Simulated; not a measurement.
**GaN: from supercell energies to defect levels (Mn on the Ga site)**

Method: DFT PBE, scalar-relativistic, plane waves, PAW. (420 eV cutoff, 2×2×2 k-mesh, shifted by half a step, Gaussian smearing of 0.01 eV, collinear spin)

Host crystal, relaxed:

```yaml
crystal:
  lattice:
    - [3.21837, 0.00000, 0.00000]
    - [-1.60919, 2.78719, 0.00000]
    - [0.00000, 0.00000, 5.24317]
  atoms:
    - { symbol: Ga, position: [0.66667, 0.33333, 0.49913] }
    - { symbol: Ga, position: [0.33333, 0.66667, 0.99913] }
    - { symbol: N, position: [0.66667, 0.33333, 0.87587] }
    - { symbol: N, position: [0.33333, 0.66667, 0.37587] }
```

The Mn on the Ga site was set at (0.667, 0.333, 0.499) of the host cell, in a supercell of 36 sites (423 Å³), relaxed at fixed cell in each charge q, from a start with the atoms near it displaced at random. The host's Kohn–Sham gap is 1.71 eV and its static dielectric constant 10.9 (mean). For each charge: the supercell's free energy over the neutral one with q electrons exchanged at the valence band top, F(q) − F(0) + qE_v; the image-charge term; and the term that aligns the potential far from the defect with the host's.

```csv
q,F(q) − F(0) + qE_v (eV),image charge (eV),alignment (eV)
0,0.000,0.000,0.000
-1,1.380,0.251,-0.103
```

Task: Add the terms and find the levels between neighbouring charges, ε(q/q′) = [A(q′) − A(q)]/(q − q′), with and without the two corrections.

Result: A(q): 0.000 eV for 0, 1.528 eV for -1.
```json
{"level": "(0/-1)", "corrected (eV over E_v)": "1.53", "uncorrected (eV)": "1.38"}
```

As a check, a point charge in a simple cubic cell of this volume has q²αe²/(2εL) = 0.250 q² eV (e² = 14.40 eV Å, α = 2.837, L = 7.51 Å); the shape of the real cell and the anisotropy of ε can change it somewhat. The term grows as q², so it pushes donor levels down and acceptor levels up.

Task: Which of these charges is lowest with the Fermi level at the valence band top, at mid-gap and at the conduction band bottom?

Result: The line A(q) + qE_F that lies lowest gives the charge: 0 at E_F = 0.00 eV, 0 at E_F = 0.86 eV, -1 at E_F = 1.71 eV. In charge 0 the cell has partly filled levels, from a carrier spread over the host's bands, a defect level that the small cell broadens into a band, or a degenerate defect level, so the levels beside it are doubtful. Charges beyond those computed could lie lower near the band edges.

Task: The neutral defect forms at 1.72 eV with atoms taken from and returned to the elements. What are the formation energies at those three Fermi levels, and what share of sites would hold the defect at 1200 K with E_F at mid-gap, if the host still stood at that temperature?

Result: E_f = E_f(0) + A(q) + qE_F = 1.72, 1.72, 1.54 eV. In the dilute limit the share is exp(−E_f/k_BT) = exp(−1.724/0.1034) = 5.7×10⁻⁸, leaving out degeneracy and vibrational entropy. Both elements stand at their elemental potentials, a limit that the host or competing compounds often put out of reach. The small cell and the narrow Kohn–Sham gap leave errors of tenths of an eV or more, which change the share by orders of magnitude.

Cost: 3 runs of about 29 core-minutes in all, on AMD EPYC (Zen 3) (shared hosts).